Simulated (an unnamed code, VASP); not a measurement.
**PbSe, level by level in two programs**

```
Pb Se
1.0
     3.70707    0.00000    0.00000
     0.00000    3.70707    0.00000
     0.00000    0.00000    3.70707
Pb Se
1 1
Cartesian
  0.0000 0.0000 0.0000
  1.8535 1.8535 1.8535
```

Measurements of this composition are mostly on another form, of space group No. 225.

Single points on this cell with VASP 6.6.1 and the unnamed code. Each row is one pair of runs. Alike in all rows: spin: off; k mesh: 7 × 7 × 7; smearing: fermi-dirac, width 0.05 eV.

```tsv
level	VASP's potentials, cutoff	unnamed code's potentials, cutoff	gap on the k mesh at the Fermi level (eV), VASP	gap on the k mesh at the Fermi level (eV), the unnamed code	pressure (GPa), VASP	pressure (GPa), the unnamed code
LDA	VASP PAW LDA potentials, release 64 (Pb_d, Se), 520 eV	unnamed-code PAW, 420 eV	none	none	-1.8	-1.9
PBEsol	VASP PAW PBE potentials, release 64 (Pb_d, Se), 520 eV	unnamed-code PAW, 420 eV	none	none	-0.2	-0.2
r2SCAN	VASP PAW PBE potentials, release 64 (Pb_d, Se), 520 eV	unnamed-code PAW, 500 eV	none	none	2.6	2.5
```

Pressure (GPa): the two programs differ by at most 0.1.

A gap of «none» marks a metal or a gap that the smearing closes.

Caveats: the PAW data sets were made with another functional, which shifts forces and pressure a little (VASP); the PAW data sets come from PBE, with cores solved anew for the run's functional, which leaves a small shift of forces and pressure (unnamed code).

Wall times: LDA single point in the unnamed code, 0.94 s on 2 threads. Between them, the runs used 1 to 2 threads of Arm Neoverse V1 or Intel Xeon Platinum 8259CL (Skylake/Cascade Lake). Each time covers all that its run computed. The hosts were shared, so the times are rough. The unnamed code was a development build.
